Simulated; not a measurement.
The system is NiS.

```
CELL_PARAMETERS angstrom
3.42500 0.00000 0.00000
-1.71250 2.96614 0.00000
0.00000 0.00000 5.34000
ATOMIC_POSITIONS crystal
Ni 0.00000 0.00000 0.50000
Ni 0.00000 0.00000 0.00000
S 0.66667 0.33333 0.75000
S 0.33333 0.66667 0.25000
```

- Program: an electronic-structure code
- Task: relaxation of cell and atoms
- Functional: PBEsol
- Dispersion: D3(BJ)
- Potentials or basis: built-in PAW
- Cutoff: 420 eV (not typed: the program's choice for these potentials)
- k mesh: 9 × 9 × 5
- Occupations: fermi-dirac, width 0.05 eV
- Spin: collinear spin, ferromagnetic start
- Starting moments: [1.0, 1.0, 0.0, 0.0] μB

At the start: volume 13.56 Å³/atom.

**Question.** Where does the relaxation end?

**Answer.** It ends after 5 steps and the volume is 12.41 Å³/atom (-8.5 %); space group P6_3/mmc (No. 194, to 0.05 Å); moment 0.00 μB per cell.

Step by step:
```
step  energy change (eV)  largest force (eV/Å)  volume (Å³)
   1              0.0000                0.0000        54.25
   2             -0.1617                0.0000        51.66
   3             -0.2056                0.0000        49.23
   4             -0.2076                0.0000        49.63
   5             -0.2063                0.0000        49.63
```

Final structure:
```cif
data_structure
_symmetry_space_group_name_H-M 'P 1'
_symmetry_Int_Tables_number 1
_cell_length_a 3.3699
_cell_length_b 3.3699
_cell_length_c 5.0459
_cell_angle_alpha 90.000
_cell_angle_beta 90.000
_cell_angle_gamma 120.000
_cell_volume 49.63
loop_
_atom_site_label
_atom_site_type_symbol
_atom_site_fract_x
_atom_site_fract_y
_atom_site_fract_z
_atom_site_occupancy
Ni1 Ni 0.00000 0.00000 0.50000 1
Ni2 Ni 0.00000 0.00000 0.00000 1
S1 S 0.66667 0.33333 0.75000 1
S2 S 0.33333 0.66667 0.25000 1
```

Caveat: the plane-wave basis is chosen anew once the cell has moved, so the energies of steps on either side of that aren't comparable; the PAW data sets come from PBE, with cores solved anew for the run's functional, which leaves a small shift of forces and pressure; the starting moments weren't kept.

Time and hardware: the PBEsol+D3(BJ) cell relaxation behind this (4 atoms in its input) took 66 s (wall time) on 2 threads of Intel Xeon at 2.5 GHz (Skylake/Cascade Lake), with a peak memory of 0.43 GiB. Command: `dft run input.yaml --threads 2 --pin off --max-ram 5632MiB --backend cpu --events-out ev --progress --plain --runs-dir out`. The host was shared with other jobs. The program was a development build.
